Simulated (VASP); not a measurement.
# LuH2 (Fm-3m) in VASP: notebook

One crystal, LuH2, is run at these levels: PBE+rVV10, PW91+D4; tasks: optical spectrum, density of states.

Everything below comes from runs of VASP 6.6.1. Logs are shortened: lines on timing, memory, paths and dates and some standing lists are left out, and cuts for length are marked.

## 1. Starting point

Symmetry: Fm-3m, No. 225, cubic system. The conventional cell has a = 5.033 Å, b = 5.033 Å, c = 5.033 Å, α = 90.00°, β = 90.00°, γ = 90.00°. Lu (site symmetry m-3m) is surrounded by 8 H at 2.18 Å. Around H (site symmetry -43m) lie 4 Lu at 2.18 Å.

## 2. Optical spectrum, PBE+rVV10

INCAR reads:

```
PREC = Accurate ; ENCUT = 520
EDIFF = 1E-7 ; ISMEAR = 0
SIGMA = 0.01 ; LREAL = F
LASPH = T ; NELM = 80
ALGO = Fast ; ISIF = 2
LWAVE = F ; LCHARG = F
GGA = PE ; LUSE_VDW = T
IVDW_NL = 2 ; BPARAM = 10.0
CPARAM = 0.0093 ; LOPTICS = T
NBANDS = 38 ; NEDOS = 2000
CSHIFT = 0.05
```

KPOINTS reads:

```
Automatic mesh
0
Gamma
  9 9 9
```

POSCAR reads:

```
LuH2
1.0
    0.0000000000      2.5165000000      2.5165000000
    2.5165000000      0.0000000000      2.5165000000
    2.5165000000      2.5165000000      0.0000000000
Lu H
1 2
Direct
    0.0000000000      0.0000000000      0.0000000000
    0.7500000000      0.7500000000      0.7500000000
    0.2500000000      0.2500000000      0.2500000000
```

Potentials or basis: VASP PAW PBE potentials, release 64 (Lu_3, H), 4f in core.

Command:

```
cat potpaw_PBE.64/Lu_3/POTCAR potpaw_PBE.64/H/POTCAR > POTCAR
mpirun -np 1 vasp_std > vasp.out
```

OUTCAR:

```text
PREC = Accurate
   ENCUT = 520
   EDIFF = 1E-7
   ISMEAR = 0
   LREAL = F
   LASPH = T
   NELM = 80
   ISIF = 2
   GGA = PE
   IVDW_NL = 2
   BPARAM = 10.0

 ion  position               nearest neighbor table
   1  0.000  0.000  0.000-   2 2.18   2 2.18   2 2.18   3 2.18   3 2.18   3 2.18   3 2.18   2 2.18

   2  0.750  0.750  0.750-   1 2.18   1 2.18   1 2.18   1 2.18
   3  0.250  0.250  0.250-   1 2.18   1 2.18   1 2.18   1 2.18

  LATTYP: Found a face centered cubic cell.
 ALAT       =     5.0330000000

  Lattice vectors:

 A1 = (   0.0000000000,   2.5165000000,   2.5165000000)
 A2 = (   2.5165000000,   0.0000000000,   2.5165000000)
 A3 = (   2.5165000000,   2.5165000000,   0.0000000000)

Analysis of symmetry for initial positions (statically):
=====================================================================
 Subroutine PRICEL returns:
 Original cell was already a primitive cell.

 Routine SETGRP: Setting up the symmetry group for a
 face centered cubic supercell.

 Subroutine GETGRP returns: Found 48 space group operations
 (whereof 48 operations were pure point group operations)
 out of a pool of 48 trial point group operations.

The static configuration has the point symmetry O_h .

Analysis of symmetry for dynamics (positions and initial velocities):
=====================================================================
 Subroutine PRICEL returns:
 Original cell was already a primitive cell.

 Routine SETGRP: Setting up the symmetry group for a
 face centered cubic supercell.

 Subroutine GETGRP returns: Found 48 space group operations
 (whereof 48 operations were pure point group operations)
 out of a pool of 48 trial point group operations.

The dynamic configuration has the point symmetry O_h .

 Subroutine INISYM returns: Found 48 space group operations
 (whereof 48 operations are pure point group operations),
 and found     1 'primitive' translations

----------------------------------------------------------------------------------------

                                     Primitive cell

  volume of cell :      31.8728

  direct lattice vectors                    reciprocal lattice vectors
     0.000000000  2.516500000  2.516500000    -0.198688655  0.198688655  0.198688655
     2.516500000  0.000000000  2.516500000     0.198688655 -0.198688655  0.198688655
     2.516500000  2.516500000  0.000000000     0.198688655  0.198688655 -0.198688655

  length of vectors
     3.558868430  3.558868430  3.558868430     0.344138845  0.344138845  0.344138845

  position of ions in fractional coordinates (direct lattice)
     0.000000000  0.000000000  0.000000000
     0.750000000  0.750000000  0.750000000
     0.250000000  0.250000000  0.250000000

  ion indices of the primitive-cell ions
   primitive index   ion index
                 1           1
                 2           2
                 3           3

----------------------------------------------------------------------------------------

 KPOINTS: Automatic mesh

Automatic generation of k-mesh.
 Grid dimensions read from file:
 generate k-points for:    9    9    9

 Generating k-lattice:

  Cartesian coordinates                     Fractional coordinates (reciprocal lattice)
    -0.022076517  0.022076517  0.022076517     0.111111111  0.000000000  0.000000000
     0.022076517 -0.022076517  0.022076517     0.000000000  0.111111111  0.000000000
     0.022076517  0.022076517 -0.022076517     0.000000000  0.000000000  0.111111111

  Length of vectors
     0.038237649  0.038237649  0.038237649

  Shift w.r.t. Gamma in fractional coordinates (k-lattice)
     0.000000000  0.000000000  0.000000000

 Subroutine IBZKPT returns following result:
 ===========================================

 Found     35 irreducible k-points:

 Following reciprocal coordinates:
            Coordinates               Weight
  0.000000  0.000000  0.000000      1.000000
  0.111111  0.000000  0.000000      8.000000
  0.222222  0.000000  0.000000      8.000000
  0.333333  0.000000  0.000000      8.000000
  0.444444  0.000000  0.000000      8.000000
  0.111111  0.111111  0.000000      6.000000
[... 16 lines left out ...]
 -0.333333  0.333333  0.000000     12.000000
  0.444444  0.444444  0.000000      6.000000
 [... further k-points ...]
   k-points           NKPTS =     35   k-points in BZ     NKDIM =     35   number of bands    NBANDS=     38
   number of dos      NEDOS =   2000   number of ions     NIONS =      3
   total plane-waves  NPLWV =  21952
   dimension x,y,z NGX =    28 NGY =   28 NGZ =   28
   dimension x,y,z NGXF=    56 NGYF=   56 NGZF=   56
   ions per type =               1   2
   NGX,Y,Z   is equivalent  to a cutoff of  13.08, 13.08, 13.08 a.u.
   NGXF,Y,Z  is equivalent  to a cutoff of  26.16, 26.16, 26.16 a.u.
 SYSTEM =  unknown system
   PREC   = accura    normal or accurate (medium, high low for compatibility)
   ISTART =      0    job   : 0-new  1-cont  2-samecut
   ICHARG =      2    charge: 1-file 2-atom 10-const
   ISPIN  =      1    spin polarized calculation?
   LNONCOLLINEAR =      F non collinear calculations
   LSORBIT =      F    spin-orbit coupling
   LASPH  =      T    aspherical Exc in radial PAW
   ENCUT  =  520.0 eV  38.22 Ry    6.18 a.u.   6.62  6.62  6.62*2*pi/ulx,y,z
   NELM   =     80;   NELMIN=  2; NELMDL= -5     # of ELM steps
   EDIFF  = 0.1E-06   stopping-criterion for ELM
   LREAL  =      F    real-space projection
   EDIFFG = 0.1E-05   stopping-criterion for IOM
   NSW    =      0    number of steps for IOM
   IBRION =     -1    ionic relax: 0-MD 1-quasi-New 2-CG
   NFREE  =      0    steps in history (QN), initial steepest desc. (CG)
   ISIF   =      2    stress and relaxation
   ISYM   =      2    0-nonsym 1-usesym 2-fastsym
   POTIM  = 0.5000    time-step for ionic-motion
   TEBEG  =    0.0;   TEEND  =   0.0 temperature during run
   PSTRESS=    0.0 pullay stress
   NELECT =      11.0000    total number of electrons
   NUPDOWN=      -1.0000    fix difference up-down
   EMIN   =  10.00;   EMAX   =-10.00  energy-range for DOS
   EFERMI =   0.00;   METHOD = LEGACY
   ISMEAR =     0;   SIGMA  =   0.01  broadening in eV -4-tet -1-fermi 0-gaus
   EFERMI_NEDOS =   21; number of points for ismear=-14 and -15
   IALGO  =     68    algorithm
   IMIX   =      4    mixing-type and parameters
     AMIX     =   0.40;   BMIX     =  1.00
     AMIX_MAG =   1.60;   BMIX_MAG =  1.00
  volume/ion in A,a.u.               =      10.62        71.70
  Fermi-wavevector in a.u.,A,eV,Ry     =   1.148327  2.170023 17.941379  1.318654
  Thomas-Fermi vector in A             =   2.285002
   LORBIT       =      0    0 simple, 1 ext, 2 COOP (PROOUT), +10 PAW based schemes
   GGA     = PE    functional components
   LHFCALC =     F    Hartree Fock is set to
   AEXX    =    0.0000 exact exchange contribution
   IVDW_NL    =     2    kernel type
   BPARAM     =10.0000
   IVDW    =     0    specifies the selected vdW correction
   LEPSILON=     F    determine dielectric tensor
   LRPA    =     F    only Hartree local field effects (RPA)
 non-spin polarized calculation
 RMM-DIIS sequential band-by-band and
 Gauss-broadening in eV      SIGMA  =   0.01
  energy-cutoff  :      520.00
  volume of cell :       31.87
 maximum number of plane-waves:       881
   NGX = 13   NGY = 13   NGZ = 13

 number of electron      11.0000001 magnetization

 Free energy of the ion-electron system (eV)
  ---------------------------------------------------
  ext. energy  EPLUGINS =         0.00000000
  ---------------------------------------------------
  free energy    TOTEN  =       -12.92466090 eV

  energy without entropy =      -12.92449607  energy(sigma->0) =      -12.92457848

 E-fermi :   3.1337     XC(G=0): -10.4161

 val. band max:        3.1302603448   @ k =  -0.3333   0.2222   0.0000
 cond. band min:       3.2160964515   @ k =  -0.4444   0.2222   0.1111
 fundamental gap:      0.0858361067
 Fermi energy:         3.1337165159

 k-point     1 :       0.0000    0.0000    0.0000
  band No.  band energies     occupation
      1     -23.3903      2.00000
      2     -23.3903      2.00000
      3     -23.3903      2.00000
      4      -6.1874      2.00000
      5       2.1242      2.00000
      6       4.6148      0.00000
[... 457 lines left out ...]
      4      -2.1146      2.00000
      5      -1.5398      2.00000
      6       1.2011      2.00000
[... 9 lines left out ...]
     16      22.1460      0.00000
     17      24.1571      0.00000

 [... further k-points ...]

 [bands above 17 left out]

------------------------ aborting loop because EDIFF is reached ----------------------------------------

  FORCE on cell =-STRESS in cart. coord.  units (eV):
  Direction    XX          YY          ZZ          XY          YZ          ZX
  --------------------------------------------------------------------------------------
  -------------------------------------------------------------------------------------
  Total       -0.3228979     -0.3228979     -0.3228979      0.0000000      0.0000000      0.0000000
  in kB      -16.2313624    -16.2313624    -16.2313624      0.0000000      0.0000000      0.0000000
  external PRESSURE =     -16.2313624 kB  Pullay stress =       0.0000000 kB

 VOLUME and BASIS-vectors are now :
 -----------------------------------------------------------------------------
  energy-cutoff  :      520.00
  volume of cell :       31.87
      direct lattice vectors                 reciprocal lattice vectors
     0.000000000  2.516500000  2.516500000    -0.198688655  0.198688655  0.198688655
     2.516500000  0.000000000  2.516500000     0.198688655 -0.198688655  0.198688655
     2.516500000  2.516500000  0.000000000     0.198688655  0.198688655 -0.198688655

 POSITION                                       TOTAL-FORCE (eV/Angst)
 -----------------------------------------------------------------------------------
      0.00000      0.00000      0.00000         0.000000     -0.000000      0.000000
      3.77475      3.77475      3.77475         0.000000      0.000000      0.000000
      1.25825      1.25825      1.25825        -0.000000     -0.000000     -0.000000
 -----------------------------------------------------------------------------------
    total drift:                               -0.000000     -0.000000      0.000000

  FREE ENERGIE OF THE ION-ELECTRON SYSTEM (eV)
  ---------------------------------------------------
  free  energy   TOTEN  =       -12.9246608952 eV

  energy  without entropy=      -12.9244960669  energy(sigma->0) =      -12.92457848

 electrical conductivity sigma (Mega S m-1) (frequency dependency in vasprun.xml)
  --------------------------------------------------------------------------------------
       0.208      -0.000       0.000
       0.000       0.208      -0.000
       0.000      -0.000       0.208

  frequency dependent IMAGINARY DIELECTRIC FUNCTION (independent particle, no local field effects) density-density
     E(ev)      X         Y         Z        XY        YZ        ZX
  --------------------------------------------------------------------------------------------------------------
     0.00000     0.00000     0.00000     0.00000     0.00000     0.00000     0.00000
     0.93151     0.04273     0.04273     0.04273    -0.00000    -0.00000    -0.00000
     1.86301     0.19082     0.19082     0.19082    -0.00000    -0.00000    -0.00000
     2.79452    12.69354    12.69354    12.69354     0.00000    -0.00000    -0.00000
     3.72602     2.51103     2.51103     2.51103    -0.00000    -0.00000    -0.00000
     4.65753     3.34480     3.34480     3.34480    -0.00000    -0.00000     0.00000
[... 92 lines left out ...]
    91.28761     0.00011     0.00011     0.00011    -0.00000    -0.00000    -0.00000
    92.21911     0.00011     0.00011     0.00011    -0.00000    -0.00000    -0.00000

  frequency dependent      REAL DIELECTRIC FUNCTION (independent particle, no local field effects) density-density
     E(ev)        X           Y           Z          XY          YZ          ZX
  --------------------------------------------------------------------------------------------------------------
     0.00000     6.97945     6.97945     6.97945    -0.00000    -0.00000    -0.00000
     0.93151     7.34120     7.34120     7.34120    -0.00000    -0.00000    -0.00000
     1.86301     9.09446     9.09446     9.09446    -0.00000    -0.00000    -0.00000
     2.79452    18.07865    18.07865    18.07865    -0.00000    -0.00000     0.00000
     3.72602    -0.85630    -0.85630    -0.85630     0.00000     0.00000     0.00000
     4.65753     5.44526     5.44526     5.44526    -0.00000    -0.00000    -0.00000
[... 92 lines left out ...]
    91.28761     0.92024     0.92024     0.92024     0.00000     0.00000    -0.00000
    92.21911     0.92230     0.92230     0.92230     0.00000     0.00000    -0.00000

  frequency dependent IMAGINARY DIELECTRIC FUNCTION (independent particle, no local field effects) current-current
     E(ev)      X         Y         Z        XY        YZ        ZX
  --------------------------------------------------------------------------------------------------------------
     0.00000    12.84301    12.84301    12.84301    -0.00000    -0.00000     0.00000
     0.93151     0.72355     0.72355     0.72355    -0.00000    -0.00000     0.00000
     1.86301     0.62542     0.62542     0.62542    -0.00000    -0.00000     0.00000
     2.79452    13.28802    13.28802    13.28802    -0.00000    -0.00000     0.00000
     3.72602     2.46475     2.46475     2.46475    -0.00000    -0.00000     0.00000
     4.65753     3.44095     3.44095     3.44095    -0.00000    -0.00000     0.00000
[... 92 lines left out ...]
    91.28761     0.00003     0.00003     0.00003    -0.00000    -0.00000     0.00000
    92.21911     0.00002     0.00002     0.00002    -0.00000    -0.00000     0.00000

  frequency dependent      REAL DIELECTRIC FUNCTION (independent particle, no local field effects) current-current
     E(ev)        X           Y           Z          XY          YZ          ZX
  --------------------------------------------------------------------------------------------------------------
     0.00000     6.97704     6.97704     6.97704    -0.00000    -0.00000     0.00000
     0.93151     7.33725     7.33725     7.33725    -0.00000    -0.00000     0.00000
     1.86301     9.08530     9.08530     9.08530    -0.00000    -0.00000     0.00000
     2.79452    17.63230    17.63230    17.63230    -0.00000    -0.00000     0.00000
     3.72602    -0.94726    -0.94726    -0.94726     0.00000     0.00000    -0.00000
     4.65753     5.37606     5.37606     5.37606     0.00000    -0.00000     0.00000
[... 92 lines left out ...]
    91.28761     0.92024     0.92024     0.92024     0.00000     0.00000    -0.00000
    92.21911     0.92230     0.92230     0.92230     0.00000     0.00000    -0.00000
```

Run time: 43 s. Hardware: 1 thread of Intel Xeon 6975P-C (Granite Rapids), shared host; peak memory 0.27 GiB.

Results:

```yaml
Free_energy: -12.9247 eV
Pressure: -1.6 GPa
Band_gap_on_the_k_mesh: none (metal or under the smearing width)
```

Levels at points of the mesh, in eV from the Fermi level:
```tsv
k point	band 2	band 3	band 4	band 5	band 6	band 7	band 8	band 9
(0.00, 0.00, 0.00)	-26.52	-26.52	-9.32	-1.01	1.48	1.48	1.48	4.31
```

Dielectric function (mean over the directions given):
| energy (eV) | real part | imaginary part |
| --- | --- | --- |
| 0.28 | 7.01 | 0.01 |
| 0.75 | 7.20 | 0.03 |
| 1.21 | 7.64 | 0.06 |
| 1.77 | 8.77 | 0.16 |
| 2.24 | 11.50 | 0.59 |
| 2.79 | 18.08 | 12.69 |
| 3.26 | -0.10 | 3.51 |
| 3.73 | -0.86 | 2.51 |
| 4.28 | 3.68 | 1.83 |
| 4.75 | 4.55 | 4.04 |
| 5.31 | -2.99 | 5.71 |
| 5.78 | 1.61 | 1.95 |
| 6.24 | 0.32 | 2.33 |
| 6.80 | 5.31 | 4.17 |
| 7.27 | 0.95 | 4.41 |
| 7.82 | 0.73 | 3.36 |
| 8.29 | 2.91 | 2.54 |
| 8.76 | 2.87 | 4.31 |
| 9.32 | 0.39 | 4.25 |
| 9.78 | 3.73 | 3.57 |
| 10.34 | -0.85 | 6.91 |
| 10.81 | 0.12 | 3.62 |
| 11.36 | 0.28 | 3.81 |
| 11.83 | -1.34 | 1.64 |
| 12.30 | -1.48 | 1.22 |
| 12.85 | -0.64 | 1.00 |
| 13.32 | -0.07 | 0.84 |
| 13.88 | -0.70 | 0.84 |
| 14.35 | -0.08 | 0.68 |
| 14.81 | 0.12 | 0.79 |
| 15.37 | 0.02 | 0.32 |
| 15.84 | 0.18 | 0.65 |
| 16.39 | 0.02 | 0.34 |
| 16.86 | -0.35 | 0.40 |
| 17.33 | 0.29 | 0.06 |
| 17.88 | 0.41 | 0.29 |
| 18.35 | 0.38 | 0.12 |
| 18.91 | 0.48 | 0.22 |
| 19.38 | 0.57 | 0.10 |
| 19.93 | 0.70 | 0.05 |

Caveat: spectra need much finer meshes, so this one isn't converged; independent-particle spectra lack excitons; the intraband (Drude) part of a metal's response may be missing; pairwise dispersion overbinds metals, which lowers pressure and volume. Spin-orbit coupling is left out, which matters for the levels of Lu.

## 3. Density of states, PW91+D4, non-collinear spin, random start, spin-orbit coupling

run.py reads:

```python
from ase import Atoms
from ase.calculators.vasp import Vasp
from ase.dft.dos import DOS

atoms = Atoms(
    ['Lu', 'H', 'H'],
    cell=[[0.0, 2.5165, 2.5165], [2.5165, 0.0, 2.5165], [2.5165, 2.5165, 0.0]],
    scaled_positions=[[0.0, 0.0, 0.0], [0.75, 0.75, 0.75], [0.25, 0.25, 0.25]],
    pbc=True,
)
atoms.set_initial_magnetic_moments([[0.02, 0.001, 0.035], [-0.0, 0.0, -0.0], [-0.0, 0.0, 0.0]])
calc = Vasp(
    directory='calc',
    pp='PBE',
    setups='recommended',
    prec='Accurate',
    encut=350,
    ediff=1e-06,
    ismear=0,
    sigma=0.1,
    lreal='Auto',
    lasph=True,
    nelm=80,
    algo='Fast',
    isif=2,
    lwave=False,
    lcharg=False,
    lnoncollinear=True,
    lorbit=11,
    lsorbit=True,
    gga_compat=False,
    lorbmom=True,
    gga='91',
    ivdw=13,
    vdw_s6=1.0,
    vdw_s8=0.77283111,
    vdw_a1=0.39581542,
    vdw_a2=4.93405761,
    kpts=[7, 7, 7],
    gamma=True,
    nbands=15,
)
atoms.calc = calc

print('energy (eV):', atoms.get_potential_energy())
print('free energy (eV):', atoms.get_potential_energy(force_consistent=True))
print('forces (eV/A):')
print(atoms.get_forces())
print('stress (eV/A^3, Voigt):', atoms.get_stress())
print('Fermi level (eV):', calc.get_fermi_level())
dos = DOS(calc, width=0.05, window=(-10, 10), npts=301)
print('E - E_F (eV), DOS (1/eV)')
for e, g in zip(dos.get_energies(), dos.get_dos()):
    print(f'{e:8.3f} {g:10.4f}')
```

Potentials or basis: VASP PAW PBE potentials, release 64 (Lu_3, H), 4f in core.

Command:

```
python run.py
```

Log:

```text
energy (eV): -14.20786726
free energy (eV): -14.20873938
forces (eV/A):
[[ 0.00e+00 -0.00e+00  0.00e+00]
 [ 1.60e-06  3.92e-06  1.17e-06]
 [-1.60e-06 -3.92e-06 -1.17e-06]]
stress (eV/A^3, Voigt): [ 3.01939413e-02  3.01922662e-02  3.01905104e-02 -5.81933345e-07
 -2.09964367e-07 -7.84014686e-07]
Fermi level (eV): 2.99040734
E - E_F (eV), DOS (1/eV)
 -10.000     0.0000
  -9.933     0.0000
  -9.867     0.0000
  -9.800     0.0000
  -9.733     0.0000
  -9.667     0.0000
[... 293 lines left out ...]
   9.933     0.0000
  10.000     0.0000
```

Run time: 3.3 min. Hardware: 1 thread of Intel Xeon 6975P-C (Granite Rapids), shared host; peak memory 0.24 GiB.

These settings aren't checked as converged (typed here: ENCUT = 350; LREAL = Auto; NBANDS = 15): the numbers below hold their error.

Results:

```
Free energy                                           : -14.2087 eV
Pressure                                              : -4.8 GPa
Net moment                                            : 0.00 μB per cell
Valence electrons inside the program's atomic spheres : Lu 8.08; H 0.58
Dispersion energy per atom                            : -0.167 eV
```

Caveat: the PAW data sets were made with another functional, which shifts forces and pressure a little.
